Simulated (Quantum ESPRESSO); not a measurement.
## TiSe2: equation of state with LDA

TiSe2:

```xyz
3
Lattice="3.5360 0.0000 0.0000 -1.7680 3.0623 0.0000 0.0000 0.0000 6.0040" Properties=species:S:1:pos:R:3 pbc="T T T"
Se    1.7680    1.0208    4.4718
Se    0.0000    2.0415    1.5322
Ti    0.0000    0.0000    0.0000
```

```
Program             : Quantum ESPRESSO 7.5
Task                : equation of state
Functional          : LDA
Potentials or basis : PseudoDojo 0.4.1 SR LDA standard
Cutoff              : 1170 eV
Density cutoff      : 4680 eV
k mesh              : 9 × 9 × 5
Occupations         : fermi-dirac, width 0.05 eV
Spin                : no spin polarisation
```

```
Equilibrium volume                        : 20.48 Å³/atom
Bulk modulus at fixed shape and positions : 95 GPa
Pressure derivative of the bulk modulus   : 4.2
```

Energy against volume, from the lowest point:
| volume (Å³/atom) | energy (meV/atom) |
| --- | --- |
| 20.371 | 0.00 |
| 20.804 | 1.30 |
| 21.237 | 7.61 |
| 21.671 | 18.40 |
| 22.104 | 33.23 |
| 22.538 | 51.67 |
| 22.971 | 73.35 |

All runs of the series together: 8.9 min on 1 thread of Intel(R) Xeon(R) Platinum 8488C (Sapphire Rapids), with other jobs on the host.

Caveat: the cell was scaled at fixed shape and fractional positions, which overstates the stiffness of a crystal with free parameters, most of all of layers and chains.
